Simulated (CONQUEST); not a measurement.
TePd:

```
Te Pd
1.0
     4.15210    0.00000    0.00000
     0.00000    5.67190    0.00000
     0.00000    0.00000    7.19165
Te Pd
4 4
Direct
  0.00000 0.75000 0.33333
  0.50000 0.75000 0.83333
  0.00000 0.25000 0.66667
  0.50000 0.25000 0.16667
  0.00000 0.50000 0.00000
  0.50000 0.50000 0.50000
  0.00000 0.00000 0.00000
  0.50000 0.00000 0.50000
```

| Property | Result |
| --- | --- |
| Program | CONQUEST 1.3 |
| Task | single point |
| Functional | PBE |
| Potentials or basis | PseudoDojo NC PBE, DZP, grid cutoff 120 Ha |
| k mesh | 5 × 4 × 3 |
| Occupations | fermi-dirac, width 0.05 eV |
| Spin | no spin polarisation |

On this cell: pressure 7.1 GPa; largest force 0.027 eV/Å; band gap on the k mesh none (metal or under the smearing width).

The same run follows on a disturbed copy (atoms moved at random, drawn with an rms of 0.05 Å):

```
CELL_PARAMETERS angstrom
4.15210 0.00000 0.00000
0.00000 5.67190 0.00000
0.00000 0.00000 7.19165
ATOMIC_POSITIONS crystal
Te 0.00256 0.74893 0.33472
Te 0.50256 0.74893 0.83472
Te 0.49973 0.24351 0.16773
Te 0.99973 0.24351 0.66773
Pd 0.00408 0.50876 0.00764
Pd 0.50408 0.50876 0.50764
Pd 0.01144 0.00052 0.99321
Pd 0.51144 0.00052 0.49321
```

Q: What does the disturbed cell give?

A: The energy (extrapolated to zero smearing) moves by +8.6 meV/atom; pressure 7.2 GPa; largest force 0.587 eV/Å; band gap on the k mesh none (metal or under the smearing width).

Forces in eV/Å, atoms in the order of the input:
```
Te   0.133  0.047  0.039
Te   0.133  0.047  0.039
Te   0.194  0.331 -0.118
Te   0.194  0.331 -0.118
Pd  -0.108 -0.553 -0.167
Pd  -0.108 -0.553 -0.167
Pd  -0.230  0.170  0.236
Pd  -0.230  0.170  0.236
```

Stress tensor (GPa, compression positive):
```
 7.19 -0.03  0.07
-0.03  7.05  0.03
 0.07  0.03  7.40
```

Caveats: the basis of atomic orbitals isn't converged, which shifts pressures, moduli and gaps; the box holds several primitive cells, so bands are folded and the points are those of the box's own zone (some runs).

Timing: of two timed runs behind this (PBE single point), the shorter took 82 s of wall time and the longer 1.7 min, on one thread of Intel Xeon Platinum 8488C (Sapphire Rapids). Launch command: `OMP_NUM_THREADS=1 Conquest`. The hosts were shared, so the times are rough.
